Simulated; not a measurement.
Relaxing Sn3Ge

Level of theory: DFT PBE, scalar-relativistic, plane waves, PAW. Run with 420 eV cutoff, 10×10×8 k-mesh, Gaussian smearing of 0.10 eV, no spin polarisation.

What was changed: 1 of 4 Sn sites taken by Ge, cell and atoms relaxed.

Command:

```bash
dft run input.yaml --threads 1 --pin off --max-ram 2560MiB --backend cpu --events-out ev --progress --plain --runs-dir out
```

Input:

```yaml
crystal:
  lattice:
    - [3.216988451, 3.216988451, 0.0]
    - [-3.216988451, 3.216988451, 0.0]
    - [0.0, 0.0, 6.4339769021]
  atoms:
    - { symbol: Sn, position: [0.0, 0.0, 0.0] }
    - { symbol: Ge, position: [0.5, 0.5, 0.5] }
    - { symbol: Sn, position: [0.5, 0.0, 0.25] }
    - { symbol: Sn, position: [0.0, 0.5, 0.75] }
basis:
  ecutwfc: 420
kpoints:
  mp_grid: { grid: [10, 10, 8] }
hamiltonian:
  xc: pbe
scf:
  occupations: { method: gaussian, width: 0.1 }
output:
  forces: true
  stress: true
  eigenvalues: true
relax:
  adjacent_minimum: "off"
  f_tol: 0.015
  max_steps: 60
  cell: { stress_tol: 0.15 }
```

F is the free energy. Steps run on the plane waves of an earlier cell, but the last one, and at times one on the way, on a freshly chosen basis, so a repeated geometry can differ a little in energy.

Steps:

| step | F − F(1) (eV) | largest force component (eV/Å) | V (Å³/atom) | P (GPa) |
| --- | --- | --- | --- | --- |
| 1 | 0.0000 | 1.000 | 33.293 | 0.48 |
| 2 | -0.0220 | 0.846 | 33.629 | -0.23 |
| 3 | -0.1019 | 0.028 | 33.523 | -0.16 |
| 4 | -0.1027 | 0.008 | 33.436 | -0.06 |
| 5 | -0.1028 | 0.008 | 33.436 | -0.06 |

Relaxed structure:

```cif
data_structure
_symmetry_space_group_name_H-M 'P 1'
_symmetry_Int_Tables_number 1
_cell_length_a 4.5522
_cell_length_b 4.5522
_cell_length_c 6.4541
_cell_angle_alpha 90.000
_cell_angle_beta 90.000
_cell_angle_gamma 90.000
_cell_volume 133.74
loop_
_atom_site_label
_atom_site_type_symbol
_atom_site_fract_x
_atom_site_fract_y
_atom_site_fract_z
_atom_site_occupancy
Sn1 Sn 0.00000 0.00000 0.00000 1
Ge1 Ge 0.50000 0.50000 0.50000 1
Sn2 Sn 0.50000 0.00000 0.26582 1
Sn3 Sn 0.00000 0.50000 0.73418 1
```

Symmetry: P-4m2, No. 115, tetragonal system. Conventional cell: a = 4.552 Å, b = 4.552 Å, c = 6.454 Å, α = 90.00°, β = 90.00°, γ = 90.00°. Sn (site symmetry -4m2) is surrounded by 4 Sn at 2.85 Å. Ge (site symmetry -4m2) has 4 Sn at 2.73 Å as nearest neighbours. Around Sn (site symmetry 2mm) lie 2 Ge at 2.73 Å and 2 Sn at 2.85 Å.

The run converged. Time: 3.6 min on 1 thread of Arm Neoverse V2, with other jobs on the host, peak memory 0.61 GiB.